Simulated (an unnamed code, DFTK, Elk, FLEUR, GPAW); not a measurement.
Equation of state of AgCl under PBEsol

Symmetry: Fm-3m, No. 225, cubic system. Conventional cell: a = 5.470 Å, b = 5.470 Å, c = 5.470 Å, α = 90.00°, β = 90.00°, γ = 90.00°. Ag (site symmetry m-3m) has 6 Cl at 2.73 Å as nearest neighbours. Cl (site symmetry m-3m) is surrounded by 6 Ag at 2.73 Å.

The cell was scaled at fixed shape and fractions and run with the unnamed code, all-electron LAPW, scalar-relativistic; PBEsol, k mesh 8 × 8 × 8 on the cell of 2 atoms, fermi-dirac occupations of 0.05 eV, no spin polarisation, no spin-orbit coupling. Energies are those that the program minimises, any entropy of the smearing included.

```tsv
V (Å³/atom)	energy over the lowest row (meV/atom)
19.2309	9.072
19.6401	2.787
20.0492	0.000
20.4584	?
20.8676	3.298
21.2768	8.688
21.6859	16.172
```

Question: Fit the third-order Birch-Murnaghan form, give V0, B0 and B′, and predict the energy left open.

Answer: With y = (V0/V)^(2/3), E = E0 + (9 V0 B0/16) [(y - 1)³ B′ + (y - 1)² (6 - 4y)]. Least squares through the rows shown give V0 = 20.2103 Å³/atom, E0 = -0.230 meV, B0 = 56.57 GPa (1 eV/Å³ = 160.218 GPa) and B′ = 5.30, with a largest miss of 0.002 meV. At V = 20.4584 the form with these constants gives 0.294 meV; the run gave 0.294 meV an atom. Other set-ups at this level, from all their volumes (Å³/atom, GPa): DFTK, PseudoDojo SR PBEsol 0.4.1 standard (PBEsol): V0 20.211, B0 56.66; Elk, all-electron APW+lo, large basis: V0 20.208, B0 56.63; FLEUR, all-electron, FLAPW: V0 20.216, B0 56.58; GPAW, PAW data sets generated for this functional: V0 20.279, B0 56.42.

Wall time of the runs with 2 atoms in the input: PBEsol equation of state in the unnamed code, 49 s on one thread. The hosts were shared, and the unnamed code was a development build.
